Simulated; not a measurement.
input.yaml

```yaml
crystal:
  lattice:
    - [4.5844711188, 0.0, 0.0]
    - [0.0, 4.5844711188, 0.0]
    - [0.0, 0.0, 19.4502636974]
  atoms:
    - { symbol: Hg, position: [0.0, 0.0, 0.0] }
    - { symbol: Mg, position: [0.5, 0.5, 0.1666666667] }
    - { symbol: Te, position: [0.0, 0.5, 0.0833333333] }
    - { symbol: Te, position: [0.5, 0.0, 0.25] }
    - { symbol: Mg, position: [0.0, 0.0, 0.3333333333] }
    - { symbol: Mg, position: [0.5, 0.5, 0.5] }
    - { symbol: Te, position: [0.0, 0.5, 0.4166666667] }
    - { symbol: Te, position: [0.5, 0.0, 0.5833333333] }
    - { symbol: Mg, position: [0.0, 0.0, 0.6666666667] }
    - { symbol: Mg, position: [0.5, 0.5, 0.8333333333] }
    - { symbol: Te, position: [0.0, 0.5, 0.75] }
    - { symbol: Te, position: [0.5, 0.0, 0.9166666667] }
basis:
  ecutwfc: 500
kpoints:
  mp_grid: { grid: [8, 8, 2] }
hamiltonian:
  xc: r2scan
scf:
  occupations: { method: gaussian, width: 0.1 }
output:
  forces: true
  stress: true
  eigenvalues: true
  populations: true
relax:
  adjacent_minimum: "off"
  f_tol: 0.01
  max_steps: 45
  cell: { stress_tol: 0.05 }
```

Launched with
```bash
dft run input.yaml --threads 2 --pin off --max-ram 5120MiB --backend cpu --events-out ev --progress --plain --runs-dir out
```

Theory: DFT r2SCAN, scalar-relativistic, plane waves, PAW.

From the run's log, abridged (iterations and final results):

```
SCF iter   1: F=—  HF=-65439.620787 eV  |F-HF|=—  |Δ(HF+E_count)|=         —  Δρ=4.82e-3  dr2=1.06e-1  dr2_τ=2.62e-2  ethr=1.77e-3  ⟨swp⟩=8.8  Hψ=12466  notcnv=0  defer=5
SCF iter   2: F=—  HF=-65439.713996 eV  |F-HF|=—  |Δ(HF+E_count)|=   9.32e-2  Δρ=2.23e-3  dr2=2.09e-2  dr2_τ=8.83e-4  ethr=6.42e-5  ⟨swp⟩=2.0  Hψ=6106  notcnv=0  defer=314
SCF iter   3: F=—  HF=-65439.715082 eV  |F-HF|=—  |Δ(HF+E_count)|=   1.09e-3  Δρ=7.70e-4  dr2=3.63e-3  dr2_τ=6.31e-5  ethr=1.26e-5  ⟨swp⟩=2.4  Hψ=4052  notcnv=0  defer=314
SCF iter   4: F=—  HF=-65439.715295 eV  |F-HF|=—  |Δ(HF+E_count)|=   2.13e-4  Δρ=1.57e-4  dr2=1.99e-4  dr2_τ=7.04e-6  ethr=2.19e-6  ⟨swp⟩=2.0  Hψ=3556  notcnv=0  defer=314
SCF iter   5: F=—  HF=-65439.715322 eV  |F-HF|=—  |Δ(HF+E_count)|=   2.67e-5  Δρ=5.20e-5  dr2=1.61e-5  dr2_τ=7.37e-7  ethr=1.20e-7  ⟨swp⟩=2.0  Hψ=4456  notcnv=0  defer=314
SCF iter   6: F=—  HF=-65439.715451 eV  |F-HF|=—  |Δ(HF+E_count)|=   1.29e-4  Δρ=1.72e-5  dr2=1.81e-6  dr2_τ=1.56e-7  ethr=9.71e-9  ⟨swp⟩=2.0  Hψ=5234  notcnv=0  defer=314
SCF iter   7: F=—  HF=-65439.715452 eV  |F-HF|=—  |Δ(HF+E_count)|=   2.20e-7  Δρ=5.46e-6  dr2=1.34e-7  dr2_τ=1.37e-8  ethr=1.09e-9  ⟨swp⟩=2.0  Hψ=4996  notcnv=0  defer=314
SCF iter   8: F=-65439.715452 eV  HF=-65439.715452 eV  |F-HF|=1.76e-9  |Δ(HF+E_count)|=   6.74e-8  Δρ=1.59e-6  dr2=1.21e-8  dr2_τ=1.46e-9  ethr=6.02e-11  ⟨swp⟩=12.3  Hψ=14618  notcnv=0
SCF 1 converged in 8 iterations: F = -65439.715452 eV  dr2 = 1.21e-8
relax step   1: F+E_penalty+E_count = -65439.71545168 eV  Δ(F+E_penalty+E_count) = +0.000e0 eV  max|allowed force component| = 3.377e-1 eV/Å  Δτ_max = 0.0000 Å  P = +0.052 GPa  Ω = 408.793 Å³  (8 SCF iters, dr2 threshold 1.00e-7 eV, accepted)
Crystal: 12 atoms, lattice volume = 409.752 Å³
Basis set: ecut = 500 eV, 10427 PW (Γ), exchange–correlation on 144×144×576 points (64 copies of the dense FFT grid, shifted against one another)
Initial density: handed on by an earlier stage of this run
Initial wavefunctions: those handed on with the density
SCF iter   1: F=—  HF=-65439.205655 eV  |F-HF|=—  |Δ(HF+E_count)|=         —  Δρ=4.81e-3  dr2=5.45e-2  dr2_τ=5.81e-1  ethr=3.04e-5  ⟨swp⟩=2.2  Hψ=12880  notcnv=0
SCF iter   2: F=—  HF=-65439.680646 eV  |F-HF|=—  |Δ(HF+E_count)|=   4.75e-1  Δρ=3.05e-3  dr2=2.14e-2  dr2_τ=1.05e-3  ethr=3.04e-5  ⟨swp⟩=2.8  Hψ=6345  notcnv=0
SCF iter   3: F=—  HF=-65439.686630 eV  |F-HF|=—  |Δ(HF+E_count)|=   5.98e-3  Δρ=8.34e-4  dr2=2.47e-3  dr2_τ=1.20e-4  ethr=1.29e-5  ⟨swp⟩=2.0  Hψ=5490  notcnv=0
SCF iter   4: F=—  HF=-65439.687514 eV  |F-HF|=—  |Δ(HF+E_count)|=   8.84e-4  Δρ=1.87e-4  dr2=1.61e-4  dr2_τ=1.41e-5  ethr=1.49e-6  ⟨swp⟩=2.0  Hψ=5287  notcnv=0
SCF iter   5: F=—  HF=-65439.687697 eV  |F-HF|=—  |Δ(HF+E_count)|=   1.82e-4  Δρ=9.14e-5  dr2=5.03e-5  dr2_τ=7.30e-7  ethr=9.68e-8  ⟨swp⟩=2.0  Hψ=4687  notcnv=0
SCF iter   6: F=—  HF=-65439.687702 eV  |F-HF|=—  |Δ(HF+E_count)|=   5.61e-6  Δρ=1.96e-5  dr2=2.69e-6  dr2_τ=1.82e-7  ethr=3.03e-8  ⟨swp⟩=2.0  Hψ=4717  notcnv=0
SCF iter   7: F=-65439.687703 eV  HF=-65439.687703 eV  |F-HF|=8.40e-9  |Δ(HF+E_count)|=   5.20e-7  Δρ=6.59e-6  dr2=2.67e-7  dr2_τ=5.20e-9  ethr=7.23e-10  ⟨swp⟩=9.5  Hψ=13950  notcnv=0
SCF 2 converged in 7 iterations: F = -65439.687703 eV  dr2 = 2.67e-7
relax step   2: F+E_penalty+E_count = -65439.68770282 eV  Δ(F+E_penalty+E_count) = +2.775e-2 eV  max|allowed force component| = 4.814e-1 eV/Å  Δτ_max = 0.1579 Å  P = -0.102 GPa  Ω = 409.752 Å³  energy of the carried Pulay correction = -1.116e-4 eV  (7 SCF iters, dr2 threshold 1.20e-6 eV, rejected (line search))
Crystal: 12 atoms, lattice volume = 409.082 Å³
SCF iter   1: F=—  HF=-65439.594128 eV  |F-HF|=—  |Δ(HF+E_count)|=         —  Δρ=2.81e-3  dr2=1.86e-2  dr2_τ=2.01e-1  ethr=1.11e-5  ⟨swp⟩=2.3  Hψ=12706  notcnv=0
SCF iter   2: F=—  HF=-65439.731352 eV  |F-HF|=—  |Δ(HF+E_count)|=   1.37e-1  Δρ=1.78e-3  dr2=7.16e-3  dr2_τ=2.91e-4  ethr=1.11e-5  ⟨swp⟩=2.1  Hψ=5900  notcnv=0
SCF iter   3: F=—  HF=-65439.733643 eV  |F-HF|=—  |Δ(HF+E_count)|=   2.29e-3  Δρ=4.02e-4  dr2=5.11e-4  dr2_τ=2.13e-5  ethr=4.31e-6  ⟨swp⟩=2.0  Hψ=5367  notcnv=0
SCF iter   4: F=—  HF=-65439.733999 eV  |F-HF|=—  |Δ(HF+E_count)|=   3.56e-4  Δρ=8.91e-5  dr2=2.85e-5  dr2_τ=1.10e-6  ethr=3.08e-7  ⟨swp⟩=2.0  Hψ=5368  notcnv=0
SCF iter   5: F=—  HF=-65439.734041 eV  |F-HF|=—  |Δ(HF+E_count)|=   4.22e-5  Δρ=2.83e-5  dr2=3.72e-6  dr2_τ=1.47e-7  ethr=1.72e-8  ⟨swp⟩=2.0  Hψ=4763  notcnv=0
SCF iter   6: F=—  HF=-65439.734147 eV  |F-HF|=—  |Δ(HF+E_count)|=   1.06e-4  Δρ=9.06e-6  dr2=4.76e-7  dr2_τ=3.05e-8  ethr=2.24e-9  ⟨swp⟩=2.0  Hψ=4950  notcnv=0
SCF iter   7: F=—  HF=-65439.734147 eV  |F-HF|=—  |Δ(HF+E_count)|=   5.92e-8  Δρ=2.38e-6  dr2=2.92e-8  dr2_τ=2.58e-9  ethr=2.87e-10  ⟨swp⟩=2.0  Hψ=5310  notcnv=0
SCF iter   8: F=—  HF=-65439.734147 eV  |F-HF|=—  |Δ(HF+E_count)|=   1.28e-8  Δρ=6.49e-7  dr2=2.11e-9  dr2_τ=1.93e-10  ethr=1.76e-11  ⟨swp⟩=2.0  Hψ=5310  notcnv=0
SCF iter   9: F=—  HF=-65439.734147 eV  |F-HF|=—  |Δ(HF+E_count)|=  5.09e-10  Δρ=1.76e-7  dr2=1.48e-10  dr2_τ=4.65e-12  ethr=1.27e-12  ⟨swp⟩=2.0  Hψ=5310  notcnv=0
SCF iter  10: F=-65439.734147 eV  HF=-65439.734147 eV  |F-HF|=2.18e-11  |Δ(HF+E_count)|=  1.09e-10  Δρ=3.69e-8  dr2=9.35e-12  dr2_τ=2.91e-13  ethr=1.00e-12  ⟨swp⟩=5.8  Hψ=11163  notcnv=0
SCF 3 converged in 10 iterations: F = -65439.734147 eV  dr2 = 9.35e-12
relax step   3: F+E_penalty+E_count = -65439.73414711 eV  Δ(F+E_penalty+E_count) = -1.870e-2 eV  max|allowed force component| = 2.445e-2 eV/Å  Δτ_max = 0.0651 Å  P = -0.031 GPa  Ω = 409.082 Å³  energy of the carried Pulay correction = -3.366e-5 eV  (10 SCF iters, accepted)
Crystal: 12 atoms, lattice volume = 408.820 Å³
SCF iter   1: F=—  HF=-65439.733719 eV  |F-HF|=—  |Δ(HF+E_count)|=         —  Δρ=1.90e-4  dr2=1.03e-4  dr2_τ=7.60e-4  ethr=5.38e-8  ⟨swp⟩=3.0  Hψ=12557  notcnv=0
SCF iter   2: F=—  HF=-65439.734235 eV  |F-HF|=—  |Δ(HF+E_count)|=   5.16e-4  Δρ=1.17e-4  dr2=3.08e-5  dr2_τ=1.42e-6  ethr=5.38e-8  ⟨swp⟩=2.0  Hψ=5460  notcnv=0
SCF iter   3: F=—  HF=-65439.734337 eV  |F-HF|=—  |Δ(HF+E_count)|=   1.02e-4  Δρ=3.72e-5  dr2=3.45e-6  dr2_τ=1.52e-7  ethr=1.86e-8  ⟨swp⟩=2.0  Hψ=5321  notcnv=0
SCF iter   4: F=—  HF=-65439.734340 eV  |F-HF|=—  |Δ(HF+E_count)|=   2.61e-6  Δρ=5.49e-6  dr2=1.48e-7  dr2_τ=3.82e-9  ethr=2.08e-9  ⟨swp⟩=2.0  Hψ=5460  notcnv=0
SCF iter   5: F=-65439.734340 eV  HF=-65439.734340 eV  |F-HF|=1.14e-9  |Δ(HF+E_count)|=   9.55e-8  Δρ=1.85e-6  dr2=2.05e-8  dr2_τ=9.10e-10  ethr=2.25e-11  ⟨swp⟩=7.1  Hψ=13001  notcnv=0
SCF 4 converged in 5 iterations: F = -65439.734340 eV  dr2 = 2.05e-8
relax step   4: F+E_penalty+E_count = -65439.73433979 eV  Δ(F+E_penalty+E_count) = -1.927e-4 eV  max|allowed force component| = 1.560e-3 eV/Å  Δτ_max = 0.0046 Å  P = -0.004 GPa  Ω = 408.820 Å³  energy of the carried Pulay correction = -3.117e-6 eV  (5 SCF iters, dr2 threshold 3.74e-8 eV, accepted)
Initial wavefunctions: pseudopotential atomic-orbital guess (no wavefunctions were taken with the density)
SCF iter   1: F=—  HF=-65439.734216 eV  |F-HF|=—  |Δ(HF+E_count)|=         —  Δρ=2.35e-5  dr2=6.19e-8  dr2_τ=4.17e-8  ethr=3.35e-7  ⟨swp⟩=4.1  Hψ=20689  notcnv=0
SCF iter   2: F=—  HF=-65439.734354 eV  |F-HF|=—  |Δ(HF+E_count)|=   1.39e-4  Δρ=1.18e-5  dr2=1.67e-8  dr2_τ=1.47e-7  ethr=3.73e-11  ⟨swp⟩=3.5  Hψ=7180  notcnv=0
SCF iter   3: F=—  HF=-65439.734357 eV  |F-HF|=—  |Δ(HF+E_count)|=   2.18e-6  Δρ=1.34e-6  dr2=1.57e-9  dr2_τ=1.76e-9  ethr=1.01e-11  ⟨swp⟩=2.9  Hψ=5632  notcnv=0
SCF iter   4: F=—  HF=-65439.734357 eV  |F-HF|=—  |Δ(HF+E_count)|=   3.13e-8  Δρ=2.07e-7  dr2=2.26e-10  dr2_τ=8.80e-12  ethr=1.00e-12  ⟨swp⟩=2.0  Hψ=4723  notcnv=0
SCF iter   5: F=-65439.734357 eV  HF=-65439.734357 eV  |F-HF|=1.38e-10  |Δ(HF+E_count)|=  4.51e-10  Δρ=1.02e-7  dr2=1.58e-11  dr2_τ=8.50e-12  ethr=1.00e-12  ⟨swp⟩=8.5  Hψ=12979  notcnv=0
SCF 5 converged in 5 iterations: F = -65439.734357 eV  dr2 = 1.58e-11
SCF converged after 5 iterations
Free energy (F): -65439.734357 eV
Harris-Foulkes:  -65439.734357 eV  (|F-HF|=1.38e-10)
Internal energy: -65439.734357 eV  (E = F + TS)
E sigma→0 (E₀):  -65439.734357 eV
Fermi energy:    5.790742 eV
--- Per-component energies (eV) ---
  E_band       = -4324.619599
  E_kinetic    = 2061.110875
  E_local      = -22401.685991  (includes V_loc(G=0)·N_el)
  E_nonlocal   = -1305.393013
  E_hartree    = 10719.570378
  E_xc         = -1034.289184
  E_vxc        = -1154.978238  (∫ρ·V_xc dr)
  E_paw        = -39577.325195  (= ΣΔE_a)
  E_vpaw       = -3036.368771  (= ΣTr[D̂ρ^β])
  E_aug_tail   = 0.000139  (compensation charges beyond the density's cutoff)
  E_vtau       = 73.554641  (kinetic-family band-sum trace: ∫τ·v_τ [+ j·A + Jᵃ·Aᵃ] dr)
  E_ewald      = -13903.151531
  E_core_change = 1.429164  (= ΣΔE_core)
  E_smearing   =  0.000000  (= −TS)
--- Forces (eV/Å), atoms counted from 1 ---
  atom   1  Hg     0.00000000     0.00000000     0.00000000
  atom   2  Mg     0.00000000     0.00000000    -0.00044707
  atom   3  Te     0.00000000     0.00000000    -0.00162047
  atom   4  Te     0.00000000     0.00000000     0.00018383
  atom   5  Mg     0.00000000     0.00000000     0.00028186
  atom   6  Mg     0.00000000     0.00000000     0.00000000
  atom   7  Te     0.00000000     0.00000000     0.00007705
  atom   8  Te     0.00000000     0.00000000    -0.00007705
  atom   9  Mg     0.00000000     0.00000000    -0.00028186
  atom  10  Mg     0.00000000     0.00000000     0.00044707
  atom  11  Te     0.00000000     0.00000000    -0.00018383
  atom  12  Te     0.00000000     0.00000000     0.00162047
--- Stress (GPa, compression-positive) ---
       -0.002072       0.000000       0.000000
        0.000000      -0.002072       0.000000
        0.000000       0.000000      -0.009431
  P = ⅓ Tr σ = -0.0045 GPa (-0.045 kbar)
--- Band table (eV; the first three rows and the last of 30) ---
  k-point 0: bands = ["-111.5027", "-73.4738", "-73.4738", "-73.4735", "-73.4138", "-73.4138", "-59.3532", "-59.3493", "-59.3493", "-38.5736", "-38.5736", "-38.5732", "-38.5716", "-38.5716", "-38.5715", "-38.5715", "-38.5712", "-38.5712", "-38.5133", "-38.5133", "-38.5128", "-38.5128", "-38.5114", "-38.5114", "-31.5722", "-31.5722", "-31.5717", "-31.5714", "-31.5284", "-31.5282", "-31.5117", "-31.5117", "-31.5007", "-31.5007", "-31.2956", "-31.2956", "-31.2948", "-31.2944", "-31.2937", "-31.2937", "-31.2933", "-31.2933", "-31.2926", "-31.2926", "-31.2922", "-31.2922", "-31.2838", "-31.2838", "-31.2831", "-31.2828", "-31.2828", "-31.2828", "-31.2817", "-31.2816", "-6.1535", "-5.8960", "-5.886 ...
  k-point 1: bands = ["-111.5027", "-73.4738", "-73.4738", "-73.4735", "-73.4138", "-73.4138", "-59.3532", "-59.3493", "-59.3493", "-38.5736", "-38.5736", "-38.5732", "-38.5716", "-38.5716", "-38.5715", "-38.5715", "-38.5712", "-38.5712", "-38.5133", "-38.5133", "-38.5128", "-38.5128", "-38.5114", "-38.5114", "-31.5722", "-31.5722", "-31.5717", "-31.5714", "-31.5284", "-31.5282", "-31.5117", "-31.5117", "-31.5007", "-31.5007", "-31.2956", "-31.2956", "-31.2948", "-31.2944", "-31.2937", "-31.2937", "-31.2933", "-31.2933", "-31.2925", "-31.2925", "-31.2922", "-31.2922", "-31.2838", "-31.2838", "-31.2831", "-31.2828", "-31.2828", "-31.2828", "-31.2817", "-31.2816", "-6.1470", "-5.9733", "-5.742 ...
  k-point 2: bands = ["-111.5027", "-73.4738", "-73.4738", "-73.4735", "-73.4138", "-73.4138", "-59.3532", "-59.3493", "-59.3493", "-38.5736", "-38.5736", "-38.5732", "-38.5716", "-38.5716", "-38.5715", "-38.5715", "-38.5712", "-38.5712", "-38.5133", "-38.5133", "-38.5128", "-38.5128", "-38.5114", "-38.5114", "-31.5722", "-31.5722", "-31.5717", "-31.5714", "-31.5284", "-31.5282", "-31.5118", "-31.5117", "-31.5007", "-31.5006", "-31.2955", "-31.2955", "-31.2947", "-31.2944", "-31.2938", "-31.2937", "-31.2934", "-31.2933", "-31.2926", "-31.2925", "-31.2922", "-31.2922", "-31.2838", "-31.2838", "-31.2831", "-31.2828", "-31.2828", "-31.2828", "-31.2817", "-31.2816", "-6.1044", "-5.8505", "-5.847 ...
  k-point 29: bands = ["-111.5027", "-73.4738", "-73.4738", "-73.4735", "-73.4138", "-73.4137", "-59.3532", "-59.3494", "-59.3494", "-38.5735", "-38.5735", "-38.5731", "-38.5717", "-38.5717", "-38.5716", "-38.5716", "-38.5713", "-38.5713", "-38.5133", "-38.5133", "-38.5129", "-38.5129", "-38.5115", "-38.5115", "-31.5729", "-31.5722", "-31.5708", "-31.5708", "-31.5285", "-31.5285", "-31.5124", "-31.5119", "-31.5000", "-31.5000", "-31.2944", "-31.2944", "-31.2943", "-31.2942", "-31.2938", "-31.2937", "-31.2935", "-31.2935", "-31.2931", "-31.2929", "-31.2924", "-31.2922", "-31.2841", "-31.2841", "-31.2832", "-31.2832", "-31.2824", "-31.2824", "-31.2812", "-31.2812", "-5.4684", "-5.4684", "-5.17 ...
--- Relaxed structure (4 steps of the walk, 3 accepted, 1 SCFs on fresh bases) ---
  F+E_penalty+E_count = -65439.73435656 eV   max|allowed force component| = 1.620e-3 eV/Å   (the final SCF, on the basis selected at the relaxed cell)
  cell:  # Å, volume = 408.8202 Å³
    - [4.59200795, 0.0, 0.0]
    - [0.0, 4.59200795, 0.0]
    - [0.0, 0.0, 19.38773747]
  atoms:
    - { symbol: Hg, position: [0.0, 0.0, 0.0] }
    - { symbol: Mg, position: [0.5, 0.5, 0.16843270] }
    - { symbol: Te, position: [0.0, 0.5, 0.08644492] }
    - { symbol: Te, position: [0.5, 0.0, 0.25129883] }
    - { symbol: Mg, position: [0.0, 0.0, 0.33421653] }
    - { symbol: Mg, position: [0.5, 0.5, 0.5] }
    - { symbol: Te, position: [0.0, 0.5, 0.41710828] }
    - { symbol: Te, position: [0.5, 0.0, 0.58289171] }
    - { symbol: Mg, position: [0.0, 0.0, 0.66578346] }
    - { symbol: Mg, position: [0.5, 0.5, 0.83156729] }
    - { symbol: Te, position: [0.0, 0.5, 0.74870116] }
    - { symbol: Te, position: [0.5, 0.0, 0.91355507] }
--- Löwdin populations: 12 sites ---
  site symbol q [e]
     0     Hg     19.0048
     1     Mg      8.6467
     2     Te     16.9935
     3     Te     17.2133
     4     Mg      8.6472
     5     Mg      8.6468
     6     Te     17.2167
     7     Te     17.2167
     8     Mg      8.6472
     9     Mg      8.6467
    10     Te     17.2133
    11     Te     16.9935
  spilling = 0.005505 (of n_electrons = 166.000000)
```

The relaxation met its thresholds.

The run took 3.1 min on 2 threads of AMD EPYC 9R45 96-Core Processor (Zen 5), with other jobs on the host, peak memory 2.1 GiB.

Spin–orbit coupling is left out, which can shift energies with elements as heavy as these.